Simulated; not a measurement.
# CdTe: how the energy converges with the cutoff

CdTe, P3_121, a = 4.625 Å, c = 10.500 Å. This isn't the usual stable structure of the compound. The program: PBE, PAW, cutoff varied, Γ-centred 12×12×4 mesh on 6 atoms, Gaussian smearing 0.10 eV; no spin polarisation. Single points at one geometry, the cutoff alone changed; ΔE is the energy at zero smearing over the run at 850 eV (runs within 0.3 meV/atom of it are left out). The runs up to 380 eV lie under the cutoff recommended for these PAW datasets.

| cutoff (eV) | ΔE (meV/atom) |
| --- | --- |
| 150 | ? |
| 200 | 10254.83 |
| 250 | 1214.00 |
| 300 | 91.44 |
| 350 | 4.84 |
| 380 | 2.55 |
| 420 | 1.69 |
| 460 | 0.72 |

Problem. Assume ΔE falls exponentially with the cutoff, fit y = ln ΔE against x, the cutoff in eV, to the other rows, and predict the missing value.

Solution. y = 9.236, 7.102, 4.516, 1.577, 0.936, 0.525, -0.329. Means x = 337.1, y = 3.3661; Σ(Δx)² = 51743, ΣΔxΔy = -1990; the slope is their ratio. y = 16.33 − 0.03846 x, a factor of ten per 60 eV. At 150 eV this gives ΔE = 38599.71 meV/atom. The run gave 65910.33, a ratio of 0.59. Between neighbouring rows the decay runs from a factor of ten per 39 eV to one per 224 eV, so one exponential is only a rough guide.

Run times: 12 of the runs behind this (PBE single point; inputs of 6 atoms) needed 19 s to 2.4 min of wall time each (median 55 s), on one thread of Intel Xeon Platinum 8259CL (Skylake/Cascade Lake). Launch command: `dft run input.yaml --threads 1 --pin off --max-ram 2560MiB --backend cpu --events-out ev --progress --plain --runs-dir out`. The hosts were shared, and the program was a development build.
